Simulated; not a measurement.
# Li3AlH6: the band gap up the ladder of functionals

One table from this session's results is given with a row withheld; the runs are named, their logs left out.

Program: an electronic-structure code. PAW datasets, plane waves. Calculated at 0 K for a non-magnetic cell.

## The cell

The cell was relaxed beforehand with r2SCAN.

The symmetry is R-3 (No. 148, trigonal); a = 7.984 Å, c = 9.412 Å in the conventional setting, 8.66 Å³ an atom. Li has 6 H at 1.89–2.08 Å; Al has 6 H at 1.74 Å; Al has 6 H at 1.73 Å; H has 1 Al at 1.73 Å and 3 Li at 1.92–2.03 Å; H has 1 Al at 1.74 Å and 3 Li at 1.89–2.08 Å.

As a file:

```cif
data_structure
_symmetry_space_group_name_H-M 'R-3:H'
_symmetry_Int_Tables_number 148
_cell_length_a 7.9838
_cell_length_b 7.9838
_cell_length_c 9.4123
_cell_angle_alpha 90.000
_cell_angle_beta 90.000
_cell_angle_gamma 120.000
_cell_volume 519.57
loop_
_atom_site_label
_atom_site_type_symbol
_atom_site_symmetry_multiplicity
_atom_site_Wyckoff_symbol
_atom_site_fract_x
_atom_site_fract_y
_atom_site_fract_z
_atom_site_occupancy
Li1 Li 18 f 0.29017 0.39818 0.45887 1
Al1 Al 3 b 0.00000 0.00000 0.50000 1
Al2 Al 3 a 0.00000 0.00000 0.00000 1
H1 H 18 f 0.64403 0.15058 0.44501 1
H2 H 18 f 0.80498 0.83203 0.40037 1
```

Set-up of the first run:

input.yaml reads:

```yaml
crystal:
  lattice:
    - [3.9918792939, 2.3047125849, 3.1374307192]
    - [-3.9918792939, 2.3047125849, 3.1374307192]
    - [0.0, -4.6094251698, 3.1374307191]
  atoms:
    - { symbol: Li, position: [0.7490369166, 0.566877491, 0.0606864336] }
    - { symbol: Li, position: [0.0606864336, 0.7490369166, 0.566877491] }
    - { symbol: Li, position: [0.2509630834, 0.433122509, 0.9393135664] }
    - { symbol: Li, position: [0.9393135664, 0.2509630834, 0.433122509] }
    - { symbol: Li, position: [0.566877491, 0.0606864336, 0.7490369166] }
    - { symbol: Li, position: [0.433122509, 0.9393135664, 0.2509630834] }
    - { symbol: Al, position: [0.5, 0.5, 0.5] }
    - { symbol: Al, position: [0.0, 0.0, 0.0] }
    - { symbol: H, position: [0.0890405504, 0.95156265, 0.2944300648] }
    - { symbol: H, position: [0.9109594496, 0.04843735, 0.7055699352] }
    - { symbol: H, position: [0.2053560399, 0.4274219208, 0.5683369097] }
    - { symbol: H, position: [0.5683369097, 0.2053560399, 0.4274219208] }
    - { symbol: H, position: [0.4274219208, 0.5683369097, 0.2053560399] }
    - { symbol: H, position: [0.7946439601, 0.5725780792, 0.4316630903] }
    - { symbol: H, position: [0.4316630903, 0.7946439601, 0.5725780792] }
    - { symbol: H, position: [0.5725780792, 0.4316630903, 0.7946439601] }
    - { symbol: H, position: [0.7055699352, 0.9109594496, 0.04843735] }
    - { symbol: H, position: [0.95156265, 0.2944300648, 0.0890405504] }
    - { symbol: H, position: [0.2944300648, 0.0890405504, 0.95156265] }
    - { symbol: H, position: [0.04843735, 0.7055699352, 0.9109594496] }
kpoints:
  mp_grid: { grid: [6, 6, 6] }
  band_path:
    path:
      - [[0.0, 0.0, 0.0], [0.5, -2.016324390929e-17, 4.646878993176e-17], [0.5, -0.5, 0.5], [0.4755279644939, -0.5244720355061, 0.4755279644939]]
      - [[0.4755279644939, 0.4755279644939, 0.4755279644939], [0.0, 0.0, 0.0], [0.5, -0.5, 4.673834875143e-20]]
    npoints: 10
hamiltonian:
  xc: pbe
scf:
  occupations: { method: fermi_dirac, width: 0.02 }
  n_extra_bands: 9
output:
  forces: true
  stress: true
  eigenvalues: true
```

Among the steps run: PBE band path; r2SCAN at the same geometry; Single point with HSE06; PBE0 at the same geometry.

One table of the session follows, with a row left open; its other results are not shown here.

| level | gap (eV) |
| --- | --- |
| PBE | 3.66 |
| r2SCAN | 4.19 |
| HSE06 | 4.68 |
| PBE0 | ? |

Q: Estimate the row for PBE0 from the others.

The run gave: gap (eV): 5.39. In the column «gap (eV)» it is the highest.

Meshes: PBE 6×6×6, r2SCAN 6×6×6, HSE06 4×4×4, PBE0 4×4×4

PBE reaches 78 % of the HSE06 value, and r2SCAN 90 %. PBE0 lies 0.71 eV above HSE06, which differs from it by screening the long-range exchange.

Limits of these values: Warnings in the runs' records: stress scf threshold loose, stress exchange threshold loose.

Wall-clock times with 20 atoms in the input: PBE band structure, 14 s; r2SCAN single point, 16 s; PBE0 single point, 58 s; HSE06 single point, 63 s. They ran on one NVIDIA H100 GPU, with 2 threads of AMD EPYC 7R13 (Zen 3). Each time covers all that its run computed. The hosts were shared with other jobs. The program was a development build.
